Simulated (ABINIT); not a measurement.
The system is SnAs.

```xyz
2
Lattice="0.0000 2.8405 2.8405 2.8405 0.0000 2.8405 2.8405 2.8405 0.0000" Properties=species:S:1:pos:R:3 pbc="T T T"
Sn    0.0000    0.0000    0.0000
As    2.8405    2.8405    2.8405
```

Base run:

- Program: ABINIT 10.8.3 (patched build)
- Functional: AM05
- Potentials or basis: JTH PAW PBE v2.0
- Cutoff: 599 eV
- k mesh: 8 × 8 × 8
- Occupations: fermi-dirac, width 0.05 eV
- Spin: no spin polarisation

Its results: band gap on the k mesh none (metal or under the smearing width); pressure 1.3 GPa.

Question: After a change of settings the same cell gave: band gap on the k mesh none (metal or under the smearing width); pressure 5.8 GPa. Which change was it?
A. functional from AM05 to PBEsol; k mesh from 8 × 8 × 8 to 10 × 10 × 10
B. functional from AM05 to PBE; k mesh from 8 × 8 × 8 to 10 × 10 × 10
C. functional from AM05 to BP86
D. functional from AM05 to PBE; k mesh from 8 × 8 × 8 to 6 × 6 × 6

Answer: C.

Caveats: the PAW data sets were made with another functional, which shifts forces and pressure a little; spin-orbit coupling is left out, which moves the levels of the heavy elements.

Timing: 8 timed runs behind this (inputs of 2 atoms) took 20 s to 3.9 min of wall time each (median 61 s), on one thread of Arm Neoverse V1 or Arm Neoverse V2. Of these: PBE single point (2 runs), 20 to 58 s each; PBEsol band structure, 3.9 min. Launch command: `abinit run.abi > log 2>&1`. This isn't a like-for-like benchmark. The hosts were shared with other jobs.
